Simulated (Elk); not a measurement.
Eigenvalues along a path: a virtual crystal with nuclear charges 81.70, 53.00, 53.00

```
cell (Å)
  4.5550 0.0000 0.0000
  -2.2775 3.9447 0.0000
  0.0000 0.0000 6.9770
atom  nuclear charge  fractional position
  1  81.70  0.0000 0.0000 0.0000
  2  53.00  0.3333 0.6667 0.2650
  3  53.00  0.6667 0.3333 0.7350
```

The cell is entry 9009114 of the Crystallography Open Database, unrelaxed.

Computed with Elk 11.2.3 (with local patches); functional PBE, scalar-relativistic. Settings: a Γ-centred 8×8×5 k mesh, Fermi–Dirac smearing of 0.054 eV, R·Kmax = 7.5, lmax = 8, sphere radii Z=81.70 2.99, I 2.77 bohr, no spin polarisation. Methods: all-electron APW+lo with Dirac cores.

This run: nuclear charge of Pb moved to 81.7.

Fractional nuclear charges stand for the mean of neighbouring elements (virtual-crystal approximation).

Spin–orbit coupling is left out of the bands (the Dirac cores keep it), which matters for the heavy atoms. Elk's basis wasn't converged run by run.

Path points, in fractions of the reciprocal vectors: Γ (0.000, 0.000, 0.000), M (0.500, 0.000, 0.000), K (0.333, 0.333, 0.000), A (0.000, 0.000, 0.500), L (0.500, 0.000, 0.500), H (0.333, 0.333, 0.500). Levels in eV from the Fermi level; bands 11 to 28, counted from the lowest band of the run. The gap is zero.

```
# k(1/Å) point b11 b12 b13 b14 b15 b16 b17 b18 b19 b20 b21 b22 b23 b24 b25 b26 b27 b28
0.000 Γ -14.19 -14.19 -14.17 -14.15 -14.15 -12.17 -11.49 -6.26 -0.96 -0.96 -0.96 -0.91 -0.91 -0.67 2.79 3.81 3.81 6.59
0.159 - -14.20 -14.19 -14.17 -14.16 -14.15 -12.13 -11.46 -6.28 -1.70 -1.20 -1.20 -0.77 -0.61 -0.31 3.04 3.59 3.88 6.99
0.319 - -14.22 -14.18 -14.16 -14.16 -14.15 -12.01 -11.40 -6.34 -2.30 -1.68 -1.49 -0.71 -0.65 -0.04 3.18 3.80 4.01 6.32
0.478 - -14.25 -14.18 -14.16 -14.15 -14.14 -11.84 -11.33 -6.46 -2.66 -2.11 -1.76 -0.88 -0.71 -0.11 3.20 4.09 4.39 5.73
0.637 - -14.27 -14.18 -14.17 -14.14 -14.14 -11.66 -11.30 -6.61 -2.79 -2.33 -1.94 -1.28 -0.74 -0.21 3.21 4.10 4.88 5.35
0.796 M -14.28 -14.18 -14.17 -14.14 -14.14 -11.58 -11.30 -6.67 -2.83 -2.34 -2.00 -1.51 -0.75 -0.23 3.19 4.09 5.10 5.21
0.911 - -14.28 -14.18 -14.16 -14.14 -14.14 -11.56 -11.30 -6.68 -2.80 -2.30 -2.08 -1.49 -0.91 -0.26 3.41 4.15 5.08 5.33
1.026 - -14.27 -14.20 -14.16 -14.14 -14.14 -11.52 -11.31 -6.71 -2.70 -2.23 -2.22 -1.46 -1.26 -0.35 3.92 4.34 5.05 5.67
1.141 - -14.25 -14.22 -14.15 -14.14 -14.14 -11.45 -11.33 -6.74 -2.55 -2.36 -2.15 -1.59 -1.49 -0.47 4.43 4.55 5.00 6.17
1.256 K -14.24 -14.24 -14.15 -14.15 -14.15 -11.38 -11.38 -6.75 -2.41 -2.41 -2.20 -1.60 -1.60 -0.52 4.64 4.64 4.99 6.51
1.409 - -14.25 -14.21 -14.15 -14.15 -14.14 -11.50 -11.31 -6.71 -2.56 -2.43 -1.96 -1.73 -1.32 -0.44 4.47 4.50 4.84 6.31
1.563 - -14.25 -14.20 -14.16 -14.15 -14.14 -11.67 -11.30 -6.60 -2.57 -2.53 -1.61 -1.57 -0.98 -0.28 4.08 4.24 4.52 6.24
1.716 - -14.24 -14.19 -14.16 -14.16 -14.14 -11.85 -11.33 -6.45 -2.50 -2.32 -1.30 -1.28 -0.72 -0.09 3.65 3.92 4.25 6.28
1.869 - -14.22 -14.19 -14.16 -14.16 -14.15 -12.02 -11.40 -6.33 -2.21 -1.86 -1.06 -1.05 -0.58 -0.03 3.41 3.50 4.04 6.54
2.023 - -14.20 -14.19 -14.17 -14.16 -14.15 -12.13 -11.46 -6.27 -1.66 -1.32 -0.94 -0.92 -0.59 -0.33 3.03 3.59 3.88 7.00
2.176 Γ -14.19 -14.19 -14.17 -14.15 -14.15 -12.17 -11.49 -6.26 -0.96 -0.96 -0.96 -0.91 -0.91 -0.67 2.79 3.81 3.81 6.59
2.326 - -14.19 -14.19 -14.17 -14.15 -14.15 -12.14 -11.53 -6.21 -1.35 -1.03 -1.03 -0.83 -0.83 -0.30 2.74 3.76 3.76 6.66
2.476 - -14.19 -14.19 -14.16 -14.15 -14.15 -12.06 -11.64 -6.10 -1.74 -1.09 -1.09 -0.76 -0.76 0.05 2.64 3.67 3.67 6.59
2.626 A -14.19 -14.19 -14.17 -14.15 -14.15 -11.99 -11.72 -6.04 -1.89 -1.11 -1.11 -0.73 -0.73 0.19 2.58 3.62 3.62 6.52
2.759 - -14.20 -14.19 -14.16 -14.15 -14.15 -11.97 -11.69 -6.08 -1.87 -1.21 -1.15 -0.93 -0.76 0.13 2.82 3.71 3.74 6.66
2.892 - -14.21 -14.18 -14.16 -14.15 -14.15 -11.89 -11.63 -6.18 -1.92 -1.51 -1.28 -1.21 -0.85 -0.03 3.23 3.94 4.07 6.53
3.024 - -14.24 -14.18 -14.16 -14.15 -14.15 -11.78 -11.54 -6.34 -2.36 -1.61 -1.46 -1.30 -0.95 -0.26 3.49 4.21 4.37 6.23
3.157 - -14.26 -14.18 -14.16 -14.15 -14.14 -11.65 -11.45 -6.52 -2.84 -1.64 -1.62 -1.26 -1.04 -0.45 3.57 4.34 4.41 6.08
3.290 - -14.28 -14.18 -14.17 -14.14 -14.14 -11.55 -11.38 -6.65 -3.17 -1.73 -1.65 -1.24 -1.10 -0.53 3.52 4.17 4.53 6.01
3.422 L -14.28 -14.18 -14.17 -14.14 -14.14 -11.51 -11.36 -6.71 -3.28 -1.77 -1.64 -1.26 -1.12 -0.54 3.48 4.09 4.57 5.99
3.537 - -14.28 -14.18 -14.16 -14.14 -14.14 -11.50 -11.36 -6.71 -3.25 -2.08 -1.80 -1.03 -1.02 -0.46 3.54 4.16 4.39 6.13
3.652 - -14.27 -14.20 -14.16 -14.14 -14.14 -11.46 -11.36 -6.71 -3.16 -2.49 -2.11 -0.90 -0.83 -0.21 3.64 4.04 4.35 6.55
3.767 - -14.25 -14.22 -14.15 -14.14 -14.14 -11.42 -11.36 -6.72 -3.01 -2.78 -2.42 -0.80 -0.76 0.02 3.69 3.77 4.52 7.07
3.882 H -14.24 -14.24 -14.15 -14.15 -14.14 -11.38 -11.38 -6.73 -2.90 -2.90 -2.57 -0.75 -0.75 0.10 3.68 3.68 4.58 7.10
4.036 - -14.25 -14.21 -14.15 -14.15 -14.14 -11.45 -11.36 -6.70 -2.93 -2.79 -2.35 -0.82 -0.80 0.03 3.67 3.84 4.53 6.93
4.189 - -14.26 -14.20 -14.16 -14.15 -14.14 -11.57 -11.40 -6.60 -2.80 -2.45 -2.00 -0.96 -0.96 -0.04 3.68 4.09 4.46 6.53
4.342 - -14.24 -14.19 -14.16 -14.16 -14.14 -11.72 -11.49 -6.42 -2.43 -1.97 -1.70 -1.15 -1.03 -0.06 3.57 4.21 4.43 6.32
4.495 - -14.22 -14.18 -14.16 -14.16 -14.15 -11.86 -11.60 -6.23 -1.97 -1.53 -1.52 -1.18 -0.94 -0.01 3.31 4.06 4.16 6.46
4.649 - -14.20 -14.19 -14.16 -14.15 -14.15 -11.96 -11.69 -6.09 -1.87 -1.23 -1.19 -0.98 -0.78 0.12 2.88 3.76 3.76 6.70
4.802 A -14.19 -14.19 -14.17 -14.15 -14.15 -11.99 -11.72 -6.04 -1.89 -1.11 -1.11 -0.73 -0.73 0.19 2.58 3.62 3.62 6.52
```

Timing: the Elk run behind this (3 atoms in its input) took 47 s on one thread of Intel Xeon Platinum 8488C (Sapphire Rapids). Launch command: `OMP_NUM_THREADS=1 elk`. The host was shared with other jobs.
